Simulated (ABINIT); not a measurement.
LuH2:

```xyz
3
Lattice="0.0000 2.5165 2.5165 2.5165 0.0000 2.5165 2.5165 2.5165 0.0000" Properties=species:S:1:pos:R:3 pbc="T T T"
Lu    0.0000    0.0000    0.0000
H     3.7748    3.7748    3.7748
H     1.2583    1.2583    1.2583
```

Program: ABINIT 10.8.3 (patched build). Alike in all runs: potentials or basis JTH PAW PBE v2.0; no spin polarisation; cell as given; cutoff (eV) 816; smearing fermi-dirac 0.05 eV. Hardware: 1 thread of Arm Neoverse V1 (shared host).

Task: Order these runs on this cell by their wall time, lowest first.
A. task single point; level PBEsol; k mesh 7 × 7 × 7; mesh quality not flagged
B. task band structure; level PBEsol; k mesh 9 × 9 × 9; mesh quality not flagged
C. task single point; level PBE; k mesh 4 × 4 × 4; mesh quality coarse

Result: C (38 s), A (89 s), B (270 s).

Caveats: some runs use coarse meshes.
